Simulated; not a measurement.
Level of theory: DFT PBE, scalar-relativistic, plane waves, PAW. Settings: cutoff 420 eV, Γ-centred meshes spaced at most about 0.3 Å⁻¹, and about 0.25 Å⁻¹ or finer for metals (2π included), Gaussian smearing. No spin polarisation in the final relaxations.

These are static total energies at zero pressure.

Compare these two cells of InGaTe₂, each relaxed at this level.

A.

```cif
data_structure
_symmetry_space_group_name_H-M 'I4/mmm'
_symmetry_Int_Tables_number 139
_cell_length_a 6.2816
_cell_length_b 6.2816
_cell_length_c 5.9792
_cell_angle_alpha 90.000
_cell_angle_beta 90.000
_cell_angle_gamma 90.000
_cell_volume 235.93
loop_
_atom_site_label
_atom_site_type_symbol
_atom_site_symmetry_multiplicity
_atom_site_Wyckoff_symbol
_atom_site_fract_x
_atom_site_fract_y
_atom_site_fract_z
_atom_site_occupancy
In1 In 2 a 0.00000 0.00000 0.00000 1
Ga1 Ga 2 b 0.00000 0.00000 0.50000 1
Te1 Te 4 c 0.00000 0.50000 0.00000 1
```

B.

```cif
data_structure
_symmetry_space_group_name_H-M 'P4/mmm'
_symmetry_Int_Tables_number 123
_cell_length_a 3.1030
_cell_length_b 3.1030
_cell_length_c 12.6072
_cell_angle_alpha 90.000
_cell_angle_beta 90.000
_cell_angle_gamma 90.000
_cell_volume 121.39
loop_
_atom_site_label
_atom_site_type_symbol
_atom_site_symmetry_multiplicity
_atom_site_Wyckoff_symbol
_atom_site_fract_x
_atom_site_fract_y
_atom_site_fract_z
_atom_site_occupancy
In1 In 1 b 0.00000 0.00000 0.50000 1
Ga1 Ga 1 a 0.00000 0.00000 0.00000 1
Te1 Te 2 g 0.00000 0.00000 0.24394 1
```

Question: Which is lower in energy, and by how much?

Answer: A is lower, by 160 meV/atom. A has space group I4/mmm (No. 139), 29.5 Å³/atom and no gap on its mesh; B has space group P4/mmm (No. 123), 30.3 Å³/atom and no gap. Counting Te atoms around Ga and In (those within 1.25 times the shortest such distance or 1.15 times the sum of covalent radii, 1.27 where that leaves under three; the shortest distance is added where it exceeds 1.18 times the sum of covalent radii), A has In 4, Ga 4 from 3.1 Å and B has In 2, Ga 2 from 3.1 Å. A holds Te–Te chains (shortest 2.99 Å); in B the shortest Te–Te distance is 3.10 Å, near bonding range too. In A, around In lie 2 Ga at 2.99 Å and 4 Te at 3.14 Å; around Ga lie 2 In at 2.99 Å and 4 Te at 3.14 Å; around Te lie 2 Te at 2.99 Å, 2 Ga at 3.14 Å and 2 In at 3.14 Å. In B, around In lie 4 In at 3.10 Å and 2 Te at 3.23 Å; around Ga lie 2 Te at 3.08 Å and 4 Ga at 3.10 Å; Te has 1 Ga at 3.08 Å, 4 Te at 3.10 Å and 1 In at 3.23 Å. Both come from invented guesses. A third cell relaxed alike, in I4/mcm (a Materials Project cell), lies 197 meV/atom below the lower of the two.

Spin–orbit coupling, which can matter for Te, is left out. Cells relaxed within their symmetry can be saddle points.

Cost: 3 of the runs behind this (PBE cell relaxation; inputs of 4 to 8 atoms) took 78 s to 1.7 min of wall time each, on one thread of Intel Xeon 6975P-C (Granite Rapids). Launch command: `dft run input.yaml --threads 1 --pin off --max-ram 2560MiB --backend cpu --events-out ev --progress --plain --runs-dir out`. The hosts were shared, and the program was a development build.
